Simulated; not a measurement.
# CdAs: the cost of one run

Computed with an electronic-structure code (DFT PBE, scalar-relativistic, plane waves, PAW, unless a step's input says otherwise).

## 1. The structure to begin with

Symmetry: Pbca, No. 61, orthorhombic system. The conventional cell has a = 6.034 Å, b = 7.873 Å, c = 8.093 Å, α = 90.00°, β = 90.00°, γ = 90.00°. Cd (site symmetry 1) is surrounded by 4 As at 2.65 to 2.95 Å. Around As (site symmetry 1) lie 1 As at 2.45 Å and 4 Cd at 2.65 to 2.95 Å.

Coordinates:

```
Cd As
1.0
     6.03383    0.00000    0.00000
     0.00000    7.87324    0.00000
     0.00000    0.00000    8.09276
Cd As
8 8
Direct
  0.04661 0.63004 0.86199
  0.54661 0.86996 0.13801
  0.95339 0.13004 0.63801
  0.45339 0.36996 0.36199
  0.95339 0.36996 0.13801
  0.45339 0.13004 0.86199
  0.04661 0.86996 0.36199
  0.54661 0.63004 0.63801
  0.63249 0.06515 0.40461
  0.13249 0.43485 0.59539
  0.36751 0.56515 0.09539
  0.86751 0.93485 0.90461
  0.36751 0.93485 0.59539
  0.86751 0.56515 0.40461
  0.63249 0.43485 0.90461
  0.13249 0.06515 0.09539
```

(A quick probe on a coarse mesh, which set the mesh and smearing, is not shown.)

## 3. Relaxing cell and atoms

The input, input.yaml:

```yaml
crystal:
  lattice:
    - [6.03383359, 0.0, 0.0]
    - [0.0, 7.87324139, 0.0]
    - [0.0, 0.0, 8.09276315]
  atoms:
    - { symbol: Cd, position: [0.04660686, 0.6300371, 0.86199275] }
    - { symbol: Cd, position: [0.54660686, 0.8699629, 0.13800725] }
    - { symbol: Cd, position: [0.95339314, 0.1300371, 0.63800725] }
    - { symbol: Cd, position: [0.45339314, 0.3699629, 0.36199275] }
    - { symbol: Cd, position: [0.95339314, 0.3699629, 0.13800725] }
    - { symbol: Cd, position: [0.45339314, 0.1300371, 0.86199275] }
    - { symbol: Cd, position: [0.04660686, 0.8699629, 0.36199275] }
    - { symbol: Cd, position: [0.54660686, 0.6300371, 0.63800725] }
    - { symbol: As, position: [0.63248535, 0.06515367, 0.40461464] }
    - { symbol: As, position: [0.13248535, 0.43484633, 0.59538536] }
    - { symbol: As, position: [0.36751465, 0.56515367, 0.09538536] }
    - { symbol: As, position: [0.86751465, 0.93484633, 0.90461464] }
    - { symbol: As, position: [0.36751465, 0.93484633, 0.59538536] }
    - { symbol: As, position: [0.86751465, 0.56515367, 0.40461464] }
    - { symbol: As, position: [0.63248535, 0.43484633, 0.90461464] }
    - { symbol: As, position: [0.13248535, 0.06515367, 0.09538536] }
basis:
  ecutwfc: 420
kpoints:
  mp_grid: { grid: [6, 6, 6] }
hamiltonian:
  xc: pbe
scf:
  occupations: { method: gaussian, width: 0.01 }
output:
  forces: true
  stress: true
  eigenvalues: true
relax:
  adjacent_minimum: "off"
  f_tol: 0.01
  max_steps: 80
  cell: { stress_tol: 0.05 }
```

Command:

```console
> dft run input.yaml --threads 1 --pin off --max-ram 2560MiB --backend cpu --events-out ev --progress --plain --runs-dir out
```

What time and memory should one allow on 1 thread of Intel Xeon Platinum 8375C at 2.90GHz (Ice Lake), shared host?

About 18 min, with a peak of 2.4 GiB.
